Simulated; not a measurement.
# Structures of VSi$_{2}$: which is lowest?

Plane-wave DFT with scalar-relativistic PAW potentials, cutoff 420 eV, Γ-centred meshes chosen by cell and gap, Gaussian smearing with energies taken to zero width. Every cell was relaxed (cell and atoms) in a run of its own, within the symmetry of its start. Functional: PBE.

Relaxed structures (starts from databases or built by putting these elements on another compound's sites):
A. I4/mmm, 3 atoms in the computed cell, a = 3.141 Å, c = 7.809 Å; sites (symmetry × multiplicity) Si 4mm × 4, V 4/mmm × 2; start: built
B. P4/mmm, 3 atoms in the computed cell, a = 4.254 Å, c = 2.574 Å; sites (symmetry × multiplicity) V 4/mmm × 1, Si mmm. × 2; start: built
C. Cmcm, 6 atoms in the computed cell, a = 3.407 Å, b = 13.069 Å, c = 3.549 Å; sites (symmetry × multiplicity) V m2m × 4, Si m2m × 4 + m2m × 4; start: built
D. P6_222, 9 atoms in the computed cell, a = 4.565 Å, c = 6.368 Å; sites (symmetry × multiplicity) V 222 × 3, Si ..2 × 6; start: database
E. P4/nmm, 6 atoms in the computed cell, a = 3.313 Å, c = 7.594 Å; sites (symmetry × multiplicity) V 4mm × 2, Si -4m2 × 2 + 4mm × 2; start: built

Question: Rank them by energy. Could pressure change the order?

Answer:
```tsv
structure	group	E − E(lowest) (meV/atom)	V (Å³/atom)	gap on mesh (eV)
D	P6_222	0.0	12.77	0.00
A	I4/mmm	68	12.84	0.00
C	Cmcm	189	13.17	0.00
E	P4/nmm	194	13.89	0.00
B	P4/mmm	402	15.53	0.00
```

D is lowest, 68 meV/atom under A. The lowest is also the densest of these, so pressure wouldn't bring one of the others in at first order. Other structures may lie lower than all of these, and vibrations aren't counted.

Time and hardware: 5 timed runs behind this (PBE cell relaxation; inputs of 3 to 9 atoms) needed 36 s to 3.5 min of wall time each (median 41 s), on 1 to 4 threads of Arm Neoverse V2 or Intel Xeon at 2.5 GHz (Skylake/Cascade Lake). Launch command of the longest: `dft run input.yaml --threads 1 --pin off --max-ram 2560MiB --backend cpu --events-out ev --progress --plain --runs-dir out`. The hosts were shared, and the program was a development build.
